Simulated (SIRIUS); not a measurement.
Input of a SIRIUS 7.10.0 run:

Contents of sirius.json:

```json
{
  "control": {
    "processing_unit": "cpu",
    "verbosity": 2,
    "num_bands_to_print": 26,
    "print_forces": true,
    "print_stress": true
  },
  "parameters": {
    "electronic_structure_method": "pseudopotential",
    "xc_functionals": ["XC_GGA_X_PBE", "XC_GGA_C_PBE"],
    "gk_cutoff": 9.8,
    "pw_cutoff": 19.6,
    "ngridk": [8, 8, 8],
    "shiftk": [0, 0, 0],
    "smearing": "fermi_dirac",
    "smearing_width": 0.0018374661,
    "num_bands": 26,
    "num_mag_dims": 1,
    "num_dft_iter": 100,
    "energy_tol": 1e-08,
    "density_tol": 1e-06
  },
  "iterative_solver": {
    "type": "davidson",
    "min_tolerance": 1e-10
  },
  "mixer": {
    "type": "anderson",
    "beta": 0.5,
    "max_history": 8
  },
  "settings": {
    "tol_ne": 1e-10,
    "smooth_initial_mag": true
  },
  "unit_cell": {
    "lattice_vectors": [
      [6.061784226358, 0.0, 0.0],
      [0.0, 6.061784226358, 0.0],
      [0.0, 0.0, 6.061784226358]
    ],
    "atom_coordinate_units": "lattice",
    "atom_types": ["Au", "Mn"],
    "atom_files": {
      "Mn": "Mn.json",
      "Au": "Au.json"
    },
    "atoms": {
      "Au": [
        [0.0, 0.0, 0.0, 0.0, 0.0, 0.0]
      ],
      "Mn": [
        [0.5, 0.5, 0.5, 0.0, 0.0, 4.0]
      ]
    }
  }
}
```

Potentials or basis: PseudoDojo 0.4.1 PBE standard (scalar relativistic).

The run is started by

```bash
$ upf_to_json Mn.upf
$ upf_to_json Au.upf
$ OMP_NUM_THREADS=1 sirius.scf --input=sirius.json --output=out.json --task=0
```

Q: Estimate the absolute moment.

A: 4.29 μB per cell.

Q: Estimate the net moment.

A: 4.13 μB per cell.

Q: Estimate the pressure.

A: 1.3 GPa.

Spin-orbit coupling is left out, which matters for the levels of Au.

Cost: the PBE single point behind this (2 atoms in its input) took 3.2 min of wall time on one thread of Arm Neoverse V2. The host was shared with other jobs, which can slow a run.
